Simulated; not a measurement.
Crystal: EuCd2Sb2.

```
CELL_PARAMETERS angstrom
4.74392 0.00000 0.00000
-2.37196 4.10836 0.00000
0.00000 0.00000 7.70452
ATOMIC_POSITIONS crystal
Eu 0.00000 0.00000 0.00000
Sb 0.33333 0.66667 0.24559
Sb 0.66667 0.33333 0.75441
Cd 0.33333 0.66667 0.63470
Cd 0.66667 0.33333 0.36530
```

The cell is a database's computed one.

- Program: an electronic-structure code
- Task: relaxation of cell and atoms
- Functional: PBEsol
- Potentials or basis: built-in PAW
- Cutoff: 420 eV (not typed: the program's choice for these potentials)
- k mesh: 7 × 7 × 4
- Occupations: fermi-dirac, width 0.05 eV
- Spin: collinear spin, ferromagnetic start
- Starting moments: [7.0, 0.0, 0.0, 0.0, 0.0] μB

At the start: volume 30.03 Å³/atom.

**Question.** Where does the relaxation end?

**Answer.** It ends after 5 steps and the volume is 28.44 Å³/atom (-5.3 %); space group P-3m1 (No. 164, to 0.05 Å); moment 6.96 μB per cell.

Step by step:
| step | energy change (eV) | largest force (eV/Å) | volume (Å³) |
| --- | --- | --- | --- |
| 1 | 0.0000 | 0.0179 | 150.16 |
| 2 | -0.0596 | 0.0617 | 141.11 |
| 3 | -0.0634 | 0.0288 | 142.18 |
| 4 | -0.0636 | 0.0041 | 142.18 |
| 5 | -0.0612 | 0.0041 | 142.18 |

Final structure:
```
Eu Sb Cd
1.0
     4.69908    0.00000    0.00000
    -2.34954    4.06952    0.00000
     0.00000    0.00000    7.43505
Eu Sb Cd
1 2 2
Direct
  0.00000 0.00000 0.00000
  0.33333 0.66667 0.24041
  0.66667 0.33333 0.75959
  0.33333 0.66667 0.63706
  0.66667 0.33333 0.36294
```

Caveat: the plane-wave basis is chosen anew once the cell has moved, so the energies of steps on either side of that aren't comparable; a cell with one magnetic atom can't hold antiferromagnetic order, which such compounds often take; without U or exact exchange the f levels are misplaced, which can close gaps and shift moments and volumes; the PAW data sets come from PBE, with cores solved anew for the run's functional, which leaves a small shift of forces and pressure.

The PBEsol cell relaxation behind this (5 atoms in its input) took 2.2 min of wall time on 2 threads of Arm Neoverse V1, with a peak memory of 0.71 GiB. The command was `dft run input.yaml --threads 2 --pin off --max-ram 5632MiB --backend cpu --events-out ev --progress --plain --runs-dir out`. The host was shared, and the program was a development build.
